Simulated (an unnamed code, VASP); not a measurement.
# Li2HN: VASP beside the unnamed code

```
CELL_PARAMETERS angstrom
1.80155 1.04013 3.03234
-1.80155 1.04013 3.03234
0.00000 -2.08025 3.03234
ATOMIC_POSITIONS crystal
Li 0.28221 0.28221 0.28221
Li 0.74725 0.74725 0.74725
H 0.08852 0.08852 0.08852
N 0.97503 0.97503 0.97503
```

The cell comes from a database or a generator and needn't be the stable form of this composition.

Alike in both runs: task relaxation of cell and atoms; functional LDA; k mesh 9 × 9 × 9; occupations gaussian, width 0.02 eV; no spin polarisation.

|  | VASP | unnamed code |
| --- | --- | --- |
| version | VASP 6.6.1 | unnamed code |
| potentials or method | VASP PAW LDA potentials, release 64 (Li_sv, H, N) | scalar-relativistic, plane waves, PAW |
| plane-wave cutoff (eV) | 600 | 420 |
| valence electrons in the cell | 12 | 12 |

VASP gave:

```
gap on the k mesh at the Fermi level, each at its own relaxed structure (eV) : 2.92
relaxed volume (Å³/atom)                                                     : 7.72
relaxed cell length with the largest relative difference (Å)                 : 3.551
energy change over the relaxation (meV/atom)                                 : -14
```

Question: Which values does the unnamed code return?

Answer: gap on the k mesh at the Fermi level, each at its own relaxed structure (eV): 2.89; relaxed volume (Å³/atom): 7.77; relaxed cell length with the largest relative difference (Å): 3.559; energy change over the relaxation (meV/atom): -12.

Caveats: the cutoff is under 1.25 times the usual one of these potentials, so pressure, stress and relaxed cells hold a basis-set (Pulay) error (VASP); an odd mesh through Γ misses points on the zone boundary, where band edges often lie.

How long it took:

- unnamed code: 13 s of wall time on 4 threads of an Arm Neoverse N1, started by `dft run input.yaml --threads 4 --pin off --max-ram 5120MiB --backend cpu --events-out ev --progress --plain --runs-dir out`.

Each run was timed once on a host shared with other jobs, which can slow it. The unnamed code's time covers its whole relaxation, of 7 steps. The unnamed code was a development build.
